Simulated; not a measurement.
## V, bcc: geometry optimisation

All numbers below come from DFT, revPBE, plane waves (420 eV) with PAW, scalar-relativistic. The PAW files were generated under PBE, with cores re-solved for the functional.

k-point mesh 15×15×15, Fermi-Dirac smearing 0.1 eV, no spin polarisation. Cell and atoms relax.

Starting structure:

```
V
1.0
    -1.51200    1.51200    1.51200
     1.51200   -1.51200    1.51200
     1.51200    1.51200   -1.51200
V
1
Direct
  0.00000 0.00000 0.00000
```

What cell does the relaxation end in?

Im-3m with a = 3.016 Å; 13.71 Å³ per atom against 13.83 at the start (-0.8 %).

How much energy does the relaxation gain?

0.5 meV per atom.

Time and hardware: the revPBE relaxation behind this needed 4.6 s of wall time on one thread (processor not recorded). The program was a development build.
